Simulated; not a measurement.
**Structures of BiRh: which is lowest?**

Plane-wave DFT with scalar-relativistic PAW potentials, cutoff 420 eV, Γ-centred meshes chosen by cell and gap, Gaussian smearing with energies taken to zero width. Every cell was relaxed (cell and atoms) in a run of its own, within the symmetry of its start. Functional: PBEsol.

Relaxed structures (starts from databases or built by putting these elements on another compound's sites):
A. P6/mmm, 6 atoms in the computed cell, a = 5.712 Å, c = 4.497 Å; sites (symmetry × multiplicity) Rh mmm × 3, Bi -6m2 × 2 + 6/mmm × 1; start: built
B. P6_3/mmc, 4 atoms in the computed cell, a = 4.111 Å, c = 5.636 Å; sites (symmetry × multiplicity) Bi -6m2 × 2, Rh -3m. × 2; start: database

Rank them by energy. Could pressure change the order?

| structure | group | E − E(lowest) (meV/atom) | V (Å³/atom) | gap on mesh (eV) |
| --- | --- | --- | --- | --- |
| B | P6_3/mmc | 0.0 | 20.62 | 0.00 |
| A | P6/mmm | 147 | 21.18 | 0.00 |

B is lowest, 147 meV/atom under A. The lowest is also the densest of these, so pressure wouldn't bring one of the others in at first order. Other structures may lie lower than all of these, and vibrations aren't counted.

Spin-orbit coupling is left out, which matters for the bands of heavy elements. For Tl, Pb and Bi spin-orbit coupling shifts energies too.

Cost: of two timed runs behind this (PBEsol cell relaxation; inputs of 4 to 6 atoms), the shorter took 72 s of wall time and the longer 74 s, on one thread of Arm Neoverse V1 or Arm Neoverse V2. Launch command: `dft run input.yaml --threads 1 --pin off --max-ram 2560MiB --backend cpu --events-out ev --progress --plain --runs-dir out`. The hosts were shared, so the times are rough. The program was a development build.
